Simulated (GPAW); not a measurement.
# ScAs (Fm-3m) in GPAW: settings compared, part 2 of 2

GPAW 26.7.0. The steps go on from the part before.

## (4) Band structure, BLYP

Contents of run.py:

```python
from ase.dft.bandgap import bandgap
from ase.io import read, write
from ase.units import GPa
from gpaw import GPAW, PW, setup_paths

setup_paths.insert(0, '.')

atoms = read('ScAs.xyz')

calc = GPAW(mode=PW(600),
            xc='BLYP',
            kpts={'size': (8, 8, 8), 'gamma': True},
            occupations={'name': 'fermi-dirac', 'width': 0.05},
            nbands=18,
            convergence={'density': 1e-05, 'energy': 1e-05},
            eigensolver='davidson',
            maxiter=150,
            txt='gpaw.txt')
atoms.calc = calc
energy = atoms.get_potential_energy()
forces = atoms.get_forces()
stress = atoms.get_stress()
calc.write('gs.gpw')
write('result.traj', atoms)
print(f'Energy: {energy:.6f} eV')
print('Forces (eV/A):')
print(forces.round(4))
print('Stress (GPa):', (stress / GPa).round(3))
print('Fermi level:', round(calc.get_fermi_level(), 4), 'eV')
print(f'Gap: {bandgap(calc)[0]:.4f} eV, direct: {bandgap(calc, direct=True)[0]:.4f} eV')

path = atoms.cell.bandpath('GXWKGLUWLK,UX', npoints=80, eps=1e-4)
bs_calc = calc.fixed_density(kpts=path, symmetry='off', nbands=29,
                             convergence={'bands': 'CBM+6.0', 'eigenstates': 1e-6}, txt='bands.txt')
bs = bs_calc.band_structure()
bs.write('bs.json')
print(f'Gap on the path: {bandgap(bs_calc)[0]:.4f} eV')
```

Contents of ScAs.xyz:

```xyz
2
Lattice="0.0000000000 2.7320000000 2.7320000000 2.7320000000 0.0000000000 2.7320000000 2.7320000000 2.7320000000 0.0000000000" Properties=species:S:1:pos:R:3 pbc="T T T"
As     2.7320000000      2.7320000000      2.7320000000
Sc     0.0000000000      0.0000000000      0.0000000000
```

Potentials or basis: PAW data sets generated in the run's folder for this functional, pw.

On the command line:

```console
> gpaw-setup -f BLYP As Sc
> OMP_NUM_THREADS=1 python run.py
```

It converged, with:

- Free energy: -10.5206 eV
- Pressure: 4.7 GPa
- Band gap along the path: none (metal or under the smearing width)

Levels at the corners of the path, in eV from the Fermi level:
| point | band 4 | band 5 | band 6 | band 7 | band 8 | band 9 | band 10 | band 11 | band 12 | band 13 |
| --- | --- | --- | --- | --- | --- | --- | --- | --- | --- | --- |
| Γ | -28.22 | -11.60 | 0.91 | 0.91 | 0.91 | 1.03 | 1.03 | 1.03 | 1.37 | 1.37 |
| X | -28.25 | -10.13 | -3.52 | -0.88 | -0.88 | -0.37 | 1.99 | 2.85 | 2.85 | 3.40 |
| W | -28.26 | -9.94 | -2.86 | -2.86 | -2.38 | 2.21 | 2.21 | 2.79 | 2.85 | 3.17 |
| K | -28.25 | -9.98 | -3.21 | -2.98 | -1.52 | 1.20 | 2.62 | 2.96 | 3.19 | 3.46 |
| Γ | -28.22 | -11.60 | 0.91 | 0.91 | 0.91 | 1.03 | 1.03 | 1.03 | 1.37 | 1.37 |
| L | -28.23 | -9.99 | -4.68 | -1.93 | -1.93 | 2.45 | 2.45 | 2.90 | 4.51 | 6.02 |
| U | -28.25 | -9.98 | -3.21 | -2.98 | -1.52 | 1.20 | 2.62 | 2.96 | 3.19 | 3.46 |
| W | -28.26 | -9.94 | -2.86 | -2.86 | -2.38 | 2.21 | 2.21 | 2.79 | 2.85 | 3.17 |
| L | -28.23 | -9.99 | -4.68 | -1.93 | -1.93 | 2.45 | 2.45 | 2.90 | 4.51 | 6.02 |
| K | -28.25 | -9.98 | -3.21 | -2.98 | -1.52 | 1.20 | 2.62 | 2.96 | 3.19 | 3.46 |
| U | -28.25 | -9.98 | -3.21 | -2.98 | -1.52 | 1.20 | 2.62 | 2.96 | 3.19 | 3.46 |
| X | -28.25 | -10.13 | -3.52 | -0.88 | -0.88 | -0.37 | 1.99 | 2.85 | 2.85 | 3.40 |

## (5) Band structure, r2SCAN

Edit run.py of step 4 so:

```diff
@@ -3,5 +3,3 @@
 from ase.units import GPa
-from gpaw import GPAW, PW, setup_paths
-
-setup_paths.insert(0, '.')
+from gpaw import GPAW, PW
 
@@ -10,3 +8,3 @@
 calc = GPAW(mode=PW(600),
-            xc='BLYP',
+            xc='MGGA_X_R2SCAN+MGGA_C_R2SCAN',
             kpts={'size': (8, 8, 8), 'gamma': True},
@@ -15,3 +13,2 @@
             convergence={'density': 1e-05, 'energy': 1e-05},
-            eigensolver='davidson',
             maxiter=150,
@@ -31,3 +28,3 @@
 
-path = atoms.cell.bandpath('GXWKGLUWLK,UX', npoints=80, eps=1e-4)
+path = atoms.cell.bandpath('GXWKGLUWLK,UX', npoints=100, eps=1e-4)
 bs_calc = calc.fixed_density(kpts=path, symmetry='off', nbands=29,
```

ScAs.xyz is that of step 4.

Potentials or basis: GPAW PAW data sets (gpaw-data 1.2.1), pw.

On the command line:

```console
> OMP_NUM_THREADS=1 python run.py
```

The run converged. Its results:

* Free energy: -25.8312 eV
* Pressure: 0.7 GPa
* Band gap along the path: none (metal or under the smearing width)

Levels at the corners of the path, in eV from the Fermi level:
| point | band 6 | band 7 | band 8 | band 9 | band 10 | band 11 |
| --- | --- | --- | --- | --- | --- | --- |
| Γ | 0.89 | 0.89 | 0.89 | 1.27 | 1.27 | 1.27 |
| X | -3.87 | -1.05 | -1.05 | -0.29 | 2.25 | 3.27 |
| W | -3.13 | -3.13 | -2.55 | 2.52 | 2.52 | 3.08 |
| K | -3.52 | -3.21 | -1.65 | 1.41 | 3.01 | 3.36 |
| Γ | 0.89 | 0.89 | 0.89 | 1.27 | 1.27 | 1.27 |
| L | -4.99 | -2.04 | -2.04 | 2.84 | 2.84 | 3.31 |
| U | -3.52 | -3.21 | -1.65 | 1.41 | 3.01 | 3.36 |
| W | -3.13 | -3.13 | -2.55 | 2.52 | 2.52 | 3.08 |
| L | -4.99 | -2.04 | -2.04 | 2.84 | 2.84 | 3.31 |
| K | -3.52 | -3.21 | -1.65 | 1.41 | 3.01 | 3.36 |
| U | -3.52 | -3.21 | -1.65 | 1.41 | 3.01 | 3.36 |
| X | -3.87 | -1.05 | -1.05 | -0.29 | 2.25 | 3.27 |

Caveat: the PAW data sets were made with another functional, which shifts forces and pressure a little.

## (6) Band structure, r2SCAN, spin-orbit coupling, no magnetisation

Edit run.py of step 5 so:

```diff
@@ -1 +1,2 @@
+import numpy as np
 from ase.dft.bandgap import bandgap
@@ -4,2 +5,3 @@
 from gpaw import GPAW, PW
+from gpaw.spinorbit import soc_eigenstates
 
@@ -9,3 +11,3 @@
             xc='MGGA_X_R2SCAN+MGGA_C_R2SCAN',
-            kpts={'size': (8, 8, 8), 'gamma': True},
+            kpts={'size': (6, 6, 6), 'gamma': True},
             occupations={'name': 'fermi-dirac', 'width': 0.05},
@@ -34 +36,7 @@
 print(f'Gap on the path: {bandgap(bs_calc)[0]:.4f} eV')
+
+soc = soc_eigenstates(bs_calc, theta=0, phi=0, ignore_xc_potential=True)
+np.savetxt('soc_bands.dat', soc.eigenvalues(), fmt='%.4f')
+mesh = soc_eigenstates('gs.gpw', theta=0, phi=0, ignore_xc_potential=True)
+np.savetxt('soc_mesh.dat', mesh.eigenvalues(), fmt='%.4f')
+print('Fermi level with spin-orbit coupling:', round(mesh.fermi_level, 4), 'eV')
```

ScAs.xyz is that of step 5.

Potentials or basis: GPAW PAW data sets (gpaw-data 1.2.1), pw.

On the command line:

```console
> OMP_NUM_THREADS=1 python run.py
```

It converged, with:

```
Free energy             : -25.8293 eV
Pressure                : 0.8 GPa
Band gap along the path : none (metal or under the smearing width)
```

Levels at the corners of the path, in eV from the Fermi level:
| point | band 12 | band 13 | band 14 | band 15 | band 16 | band 17 | band 18 | band 19 | band 20 | band 21 |
| --- | --- | --- | --- | --- | --- | --- | --- | --- | --- | --- |
| Γ | 0.73 | 1.10 | 1.10 | 1.10 | 1.10 | 1.34 | 1.34 | 1.34 | 1.34 | 1.36 |
| X | -3.79 | -1.06 | -1.06 | -0.87 | -0.87 | -0.21 | -0.21 | 2.32 | 2.32 | 3.33 |
| W | -3.11 | -3.00 | -3.00 | -2.45 | -2.45 | 2.58 | 2.58 | 2.61 | 2.61 | 3.16 |
| K | -3.44 | -3.12 | -3.12 | -1.57 | -1.57 | 1.49 | 1.49 | 3.09 | 3.09 | 3.43 |
| Γ | 0.73 | 1.10 | 1.10 | 1.10 | 1.10 | 1.34 | 1.34 | 1.34 | 1.34 | 1.36 |
| L | -4.91 | -2.02 | -2.02 | -1.90 | -1.90 | 2.91 | 2.91 | 2.91 | 2.91 | 3.38 |
| U | -3.44 | -3.12 | -3.12 | -1.57 | -1.57 | 1.49 | 1.49 | 3.09 | 3.09 | 3.43 |
| W | -3.11 | -3.00 | -3.00 | -2.45 | -2.45 | 2.58 | 2.58 | 2.61 | 2.61 | 3.16 |
| L | -4.91 | -2.02 | -2.02 | -1.90 | -1.90 | 2.91 | 2.91 | 2.91 | 2.91 | 3.38 |
| K | -3.44 | -3.12 | -3.12 | -1.57 | -1.57 | 1.49 | 1.49 | 3.09 | 3.09 | 3.43 |
| U | -3.44 | -3.12 | -3.12 | -1.57 | -1.57 | 1.49 | 1.49 | 3.09 | 3.09 | 3.43 |
| X | -3.79 | -1.06 | -1.06 | -0.87 | -0.87 | -0.21 | -0.21 | 2.32 | 2.32 | 3.33 |

Caveat: spin-orbit coupling was added after a scalar SCF, so levels and gaps hold it while energy, forces, pressure and moments don't; this program's spin-orbit splittings come out too wide for heavy elements; the PAW data sets were made with another functional, which shifts forces and pressure a little.

## (7) Summary

```tsv
level	potentials or basis	spin	k mesh	band points	eigensolver	spin axis theta (degrees)	spin axis phi (degrees)	pressure (GPa)
RPBE	the program's PAW data sets (release 1.2.1) made for this functional, pw	off	8 × 8 × 8	60	-	-	-	3.4
revPBE	the program's PAW data sets (release 1.2.1) made for this functional, pw	off	8 × 8 × 8	100	-	-	-	2.7
BLYP	PAW data sets generated in the run's folder for this functional, pw	off	8 × 8 × 8	80	davidson	-	-	4.7
r2SCAN	GPAW PAW data sets (gpaw-data 1.2.1), pw	off	8 × 8 × 8	100	-	-	-	0.7
r2SCAN	GPAW PAW data sets (gpaw-data 1.2.1), pw	SOC, no magnetisation	6 × 6 × 6	100	-	0	0	0.8
```

Alike in all rows: task band structure; cell as given; cutoff (eV) 600; smearing fermi-dirac 0.05 eV.

Caveats: the PAW data sets were made with another functional, which shifts forces and pressure a little (some runs); spin-orbit coupling was added after a scalar SCF, so levels and gaps hold it while energy, forces, pressure and moments don't (some runs); this program's spin-orbit splittings come out too wide for heavy elements (some runs).

Total energies depend on the potentials used, so only differences within one code and one set of settings carry meaning.
